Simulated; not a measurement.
## SnSeS under changes of volume

One of the cells (25.975 Å³/atom); the others are scaled copies at fixed shape and fractional positions:

```xyz
3
Lattice="3.7602 0.0000 0.0000 -1.8801 3.2564 0.0000 0.0000 0.0000 6.3640" Properties=species:S:1:pos:R:3 pbc="T T T"
Sn    0.0000    2.1710    0.0487
Se    0.0000    0.0000    4.8221
S     1.8801    1.0855    1.4933
```

The cell comes from a database or a generator and needn't be the stable form of this composition.

| Item | Value |
| --- | --- |
| Program | unnamed code |
| Functional | LDA |
| Potentials or basis | all-electron LAPW, scalar-relativistic |
| Cutoff | 237 eV (chosen from the basis error) |
| Basis error allowed | 0.002 eV/atom |
| k mesh | 8 × 8 × 4 |
| Occupations | fermi-dirac, width 0.05 eV |
| Spin | no spin polarisation |

```csv
volume (Å³/atom),energy over the lowest point (meV/atom),pressure (GPa),gap on the mesh (eV),largest force (eV/Å)
24.417,4.19,2.1,0.95,0.556
24.936,0.00,0.5,0.92,0.324
25.456,?,?,?,?
25.975,6.26,-2.3,0.85,0.083
26.495,15.67,-3.5,0.81,0.262
27.015,28.62,-4.5,0.78,0.427
27.534,44.72,-5.4,0.75,0.577
```

Problem. What does the run at 25.456 Å³/atom give?

Solution. Energy over the lowest point 0.88 meV/atom; pressure -1.0 GPa; gap on the mesh 0.88 eV; largest force 0.124 eV/Å.

Worked out: A Birch-Murnaghan fit of order 3 (a polynomial in V^(-2/3)) to the other rows has its minimum at 25.10 Å³/atom with B0 = V·E''(V) = 73 GPa and B' = 4.7 at fixed shape and positions, which overstates the stiffness. It gives 0.88 meV/atom at 25.456 Å³/atom, against the run's 0.88, and -dE/dV = -1.0 GPa, against -1.0. A straight line through the other rows of the gap, of slope -1.7 eV per unit of ln V, gives 0.88 eV, against the run's 0.88.

Energies are extrapolated to zero smearing.

Caveats: spin-orbit coupling is left out, which moves the levels of the heavy elements.

A mesh can miss the band edges.

Run times: 7 timed runs behind this (LDA single point; inputs of 3 atoms) needed 17 to 19 s of wall time each (median 17 s), on 2 threads of Arm Neoverse V2. Launch command: `dft run input.yaml --threads 2 --pin off --max-ram 6144MiB --backend cpu --events-out ev --progress --plain --runs-dir out`. The hosts were shared with other jobs. The program was a development build.
